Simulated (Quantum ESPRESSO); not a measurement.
## TiPbO3: zone-centre phonons and dielectric response under several settings

```
Pb Ti O
1.0
     3.96905    0.00000    0.00000
     0.00000    3.96905    0.00000
     0.00000    0.00000    3.96905
Pb Ti O
1 1 3
Direct
  0.00000 0.00000 0.00000
  0.50000 0.50000 0.50000
  0.00000 0.50000 0.50000
  0.50000 0.50000 0.00000
  0.50000 0.00000 0.50000
```

Measurements of this composition are mostly on another form, of space group No. 99.

All runs used Quantum ESPRESSO 7.5; potentials PseudoDojo 0.4.1 SR PBE standard; k mesh 6 × 6 × 6, shifted; no spin polarisation; cutoff 1143 eV; occupations smeared at first, fixed for the response.

```csv
level,geometry,volume (Å³/atom),pressure (GPa),lowest optical mode without the field (cm⁻¹),highest optical mode without the field (cm⁻¹),highest mode with the field (cm⁻¹),ε∞ (mean),Born charge of atom 1 (e)
BLYP,"given cell, atoms relaxed",12.51,5.3,166i,476,649,8.16,3.82
AM05,relaxed cell,?,0.0,?,?,?,?,?
```

Problem. What stands in the row left open?

Solution. Volume 12.07 Å³/atom; lowest optical mode without the field 157i cm⁻¹; highest optical mode without the field 479 cm⁻¹; highest mode with the field 658 cm⁻¹; ε∞ 8.42; Born charge of atom 1 3.89 e.

Values marked i are imaginary: the cell is unstable against those modes at that level, or the meshes are too thin.

Caveats: the potentials were made for another functional, which shifts forces and pressure; some modes are imaginary; the cell is more than 3 GPa from zero pressure, which shifts response properties (some runs).

For the row left open. Caveat: the potentials were made for another functional, which shifts forces and pressure; some modes are imaginary.

Wall-clock times: AM05 phonon run, 22 min on one thread of Arm Neoverse V2; BLYP phonon run, 27 min on one thread of Arm Neoverse V1. Each time covers all that its run computed. The hosts were shared with other jobs.
